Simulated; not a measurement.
Runs of the program on MoS2. Symmetry: P6_3/mmc, No. 194, hexagonal system. Conventional cell: a = 3.169 Å, b = 3.169 Å, c = 12.324 Å, α = 90.00°, β = 90.00°, γ = 120.00°. Around Mo (site symmetry -6m2) lie 6 S at 2.41 Å. Around S (site symmetry 3m) lie 3 Mo at 2.41 Å.

```tsv
task	level	U	cell	k mesh	cutoff (eV)	smearing	hubbard projectors	double counting	points for each segment of the path	gap on the mesh (eV)	pressure (GPa)	relaxed volume (Å³/atom)	largest force (eV/Å)
single point	PBE	-	as given	10 × 10 × 3	500	fermi-dirac 0.05 eV	-	-	-	0.93	2.0	-	0.07
relaxation of cell and atoms	PBEsol+D3(BJ)+ATM	-	relaxed	10 × 10 × 3	420	fermi-dirac 0.05 eV	-	-	-	0.62	0.0	16.51	-
relaxation of cell and atoms	r2SCAN	-	relaxed	10 × 10 × 3	500	fermi-dirac 0.05 eV	-	-	-	1.28	0.0	(c)	-
projected density of states	PBEsol+U	Mo d U = 2 eV	as given	10 × 10 × 3	420	fermi-dirac 0.05 eV	ortho-atomic (the default)	fll (the default)	-	0.92	-3.0	-	0.32
single point	PBE	-	as given	10 × 10 × 3	420	gaussian 0.014 eV	-	-	-	0.93	2.0	-	0.07
band structure	PBEsol	-	as given	10 × 10 × 3	420	fermi-dirac 0.05 eV	-	-	14	0.88	-3.0	-	(a)
relaxation of cell and atoms	RPBE+D3(BJ)	-	relaxed	10 × 10 × 3	420	fermi-dirac 0.05 eV	-	-	-	-	0.0	14.49	-
Born charges and dielectric tensor	PBEsol	-	as given	8 × 8 × 2	420	fixed	-	-	-	0.94	-	-	-
single point	RPBE	-	as given	10 × 10 × 3	420	gaussian 0.02 eV	-	-	-	0.97	4.7	-	-
projected density of states	PBEsol+U	Mo d U = 1 eV	as given	10 × 10 × 3	420	fermi-dirac 0.05 eV	ortho-atomic (the default)	fll (the default)	-	(b)	-3.0	-	0.32
band structure	RPBE	-	as given	10 × 10 × 3	420	fermi-dirac 0.05 eV	-	-	14	0.97	4.7	-	-
```

Alike in all rows: potentials or basis built-in PAW; no spin polarisation.

Estimate the missing entries.

(a) 0.31; (b) 0.90; (c) 18.99.

Caveats: the PAW data sets come from PBE, with cores solved anew for the run's functional, which leaves a small shift of forces and pressure (some runs); this functional lacks dispersion, which binds the layers, so the pressure and a relaxed spacing across them are unreliable (some runs); odd divisions of the mesh miss points on the zone boundary, where band edges often lie, so the gap on the mesh can be too wide (some runs); the plane-wave basis is chosen anew once the cell has moved, so the energies of steps on either side of that aren't comparable (some runs); the potentials were made for another functional, which shifts forces and pressure (some runs); the density of states is complete only up to the lowest level of the last band computed (some runs); the volume moved by over 15 % (some runs).

A k mesh can miss the band edges, and the runs leave out spin-orbit coupling on Mo.

Not every run made on this cell is shown here.

Cost: 11 timed runs behind this (inputs of 6 atoms) took 3.3 s to 2.1 min of wall time each (median 17 s), on 2 threads of various Arm Neoverse and Intel Xeon processors. Among them: PBE single point (2 runs), 3.3 to 7.6 s each; RPBE single point, 8.4 s; RPBE band structure, 10 s; PBEsol band structure, 10 s; r2SCAN cell relaxation, 64 s; RPBE+D3(BJ) cell relaxation, 79 s. Launch command of the longest: `dft run input.yaml --threads 2 --pin off --max-ram 5632MiB --backend cpu --events-out ev --progress --plain --runs-dir out`. This isn't a like-for-like benchmark. The hosts were shared with other jobs. The program was a development build.
